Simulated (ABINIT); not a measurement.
The system is NbC (Niobocarbide).

```xyz
2
Lattice="0.0000 2.2346 2.2346 2.2346 0.0000 2.2346 2.2346 2.2346 0.0000" Properties=species:S:1:pos:R:3 pbc="T T T"
Nb    0.0000    0.0000    0.0000
C     2.2346    2.2346    2.2346
```

Base run:

- Program: ABINIT 10.8.3 (patched build)
- Functional: HCTH407
- Potentials or basis: JTH PAW PBE v2.0
- Cutoff: 544 eV
- k mesh: 10 × 10 × 10
- Occupations: fermi-dirac, width 0.05 eV
- Spin: no spin polarisation

Its results: band gap on the k mesh none (metal or under the smearing width); pressure -5.3 GPa.

Task: The run is repeated on the same cell with these changes: functional from HCTH407 to RPBE. What comes out?

Result: Band gap on the k mesh none (metal or under the smearing width); pressure 6.2 GPa.

Caveats: the PAW data sets were made with another functional, which shifts forces and pressure a little.

Wall-clock times with 2 atoms in the input: HCTH407 band structure, 37 s; RPBE band structure, 42 s. They ran on one thread of Arm Neoverse V1. The times give a sense of scale, and aren't a controlled comparison. The hosts were shared with other jobs.
